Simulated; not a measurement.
Here is a calculation.

File input.yaml:

```yaml
crystal:
  lattice:
    - [2.90381219, 0.0, 0.0]
    - [0.0, 2.90381219, 0.0]
    - [0.0, 0.0, 29.2037884388]
  atoms:
    - { symbol: Ag, position: [0.5, 0.0, 0.2568159955] }
    - { symbol: Ti, position: [0.0, 0.5, 0.3283130643] }
    - { symbol: Ti, position: [0.5, 0.0, 0.3932058425] }
    - { symbol: Ag, position: [0.0, 0.5, 0.4647029113] }
    - { symbol: Ag, position: [0.5, 0.0, 0.5352970887] }
    - { symbol: Ti, position: [0.0, 0.5, 0.6067941575] }
    - { symbol: Ti, position: [0.5, 0.0, 0.6716869357] }
    - { symbol: Ag, position: [0.0, 0.5, 0.7431840045] }
  periodic: [true, true, false]
hamiltonian:
  xc: pbe
  pseudopotentials: { kind: paw }
kpoints:
  mp_grid: { grid: [9, 9, 1] }
scf:
  occupations: { method: fermi_dirac, width: 0.05 }
output:
  forces: true
  eigenvalues: true
  write_density: true
  write_potential: true
  elf: true
  volumetric_format: npy
```

Potentials or basis: built-in PAW.

The run is started by

```console
$ dft run input.yaml --threads 4 --pin off --max-ram 11264MiB --backend cpu --events-out ev --progress --plain --runs-dir out
```

**Question.** What does it give for the largest force?

**Answer.** 0.123 eV/Å.

**Question.** What does it give for the band gap on the k mesh?

**Answer.** None (metal or under the smearing width).

Forces in eV/Å, atoms in the order of the input:
```
Ag   0.000  0.000  0.071
Ti   0.000  0.000 -0.113
Ti   0.000  0.000 -0.086
Ag   0.000  0.000 -0.123
Ag   0.000  0.000  0.123
Ti   0.000  0.000  0.086
Ti   0.000  0.000  0.113
Ag   0.000  0.000 -0.071
```

Timing: the run behind this (8 atoms in its input) needed 11 s (wall time) on 4 threads of Arm Neoverse V2, with a peak memory of 1.2 GiB. The host was shared, and the program was a development build.
